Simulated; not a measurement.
LaC2, one cell by several methods

```
CELL_PARAMETERS angstrom
-1.96700 1.96700 3.22028
1.96700 -1.96700 3.22028
1.96700 1.96700 -3.22028
ATOMIC_POSITIONS crystal
La 0.00000 0.00000 0.00000
C 0.40300 0.40300 0.00000
C 0.59700 0.59700 0.00000
```

Atoms are numbered in the order listed.

The cell comes from COD entry 4124622, which wasn't checked; take it as a given geometry. The listed cell was then made from it by scaling, straining or moving an atom.

Spin–orbit coupling is left out, though it moves levels of the heavy atoms by tenths of an eV or more.

Methods: DFT, PBEsol, PAW with the program's default frozen-core files, scalar-relativistic; DFT, PBEsol, all-electron PAW with datasets made for the crystal, scalar-relativistic; DFT, PBEsol, all-electron LAPW, scalar-relativistic.

For PAW: a Γ-centred 15×15×15 k mesh, Fermi–Dirac smearing of 0.05 eV, cutoff 420 eV, no spin polarisation; the PAW files were made with PBE, and the program remakes their frozen cores for this functional. The crystal-made all-electron datasets (AE datasets) take a cutoff of 920 eV at this cell. LAPW targets a basis error of 0.5 meV/atom. The runs share mesh, smearing and spin set-up. Plane-wave (PAW) pressures include the program's estimate of the Pulay term.

Stress and pressure are positive in compression.

```json
{"quantity": "pressure (GPa)", "PAW": "3.56", "AE datasets": "3.57", "LAPW": "3.57"}
{"quantity": "stress xx (GPa)", "PAW": "-2.12", "AE datasets": "-2.09", "LAPW": "-2.09"}
{"quantity": "stress zz (GPa)", "PAW": "14.92", "AE datasets": "14.87", "LAPW": "14.87"}
{"quantity": "force on C2, z (eV/Å)", "PAW": "-2.947", "AE datasets": "-2.926", "LAPW": "-2.925"}
```

PAW's pressure differs from the LAPW value by about 0.01 GPa or less.

Time and hardware: 3 timed runs behind this (inputs of 3 atoms) took 11 s to 6.9 min of wall time each, on one thread of Arm Neoverse V2. Launch command: `dft run input.yaml --threads 1 --pin off --max-ram 4096MiB --backend cpu --events-out ev --progress --plain --runs-dir out`. The hosts were shared, so the times are rough. The program was a development build.
